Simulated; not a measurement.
Space group R-3m:H (No. 166). a = 3.850 Å, b = 3.850 Å, c = 20.912 Å, α = 90.00°, β = 90.00°, γ = 120.00°
```csv
atom,site,symmetry,x,y,z
Sr,6c,3m,0.3333,0.6667,0.9345
N,3a,-3m,0.0000,0.0000,0.0000
```

Equation of state of this Sr2N structure (not necessarily the ground state), with shape and atoms relaxed at each volume where symmetry leaves them free. It has no gap at any of these volumes. Computed with an electronic-structure code, DFT PBE, scalar-relativistic, plane waves, PAW.

Plane waves to 420 eV, a k mesh through Γ of 12×12×12 on the computed 3-atom cell and Gaussian smearing (0.10 eV); no spin polarisation.

```tsv
V (Å³/atom)	E − E(largest V) (meV/atom)	P (GPa)
26.241	22.93	4.13
27.136	3.58	2.84
28.031	-9.13	1.75
28.925	-16.21	0.82
29.820	-18.48	0.03
30.714	-16.67	-0.65
31.609	-11.42	-1.22
32.802	0.00	-1.83
```

Question: Fit a third-order Birch–Murnaghan equation to E(V).

Answer: V0 = 29.85 Å³/atom, B0 = 24 GPa, B0' = 4.5.

Spin polarisation was left out, and a magnetic state may lie lower.

Wall time of the runs with 3 atoms in the input, where recorded: PBE cell relaxation, 41 s; PBE fixed-volume relaxation (7 runs), 81 s to 1.8 min each. They ran on one thread (processor not recorded). The times give a sense of scale, and aren't a controlled comparison. The program was a development build.
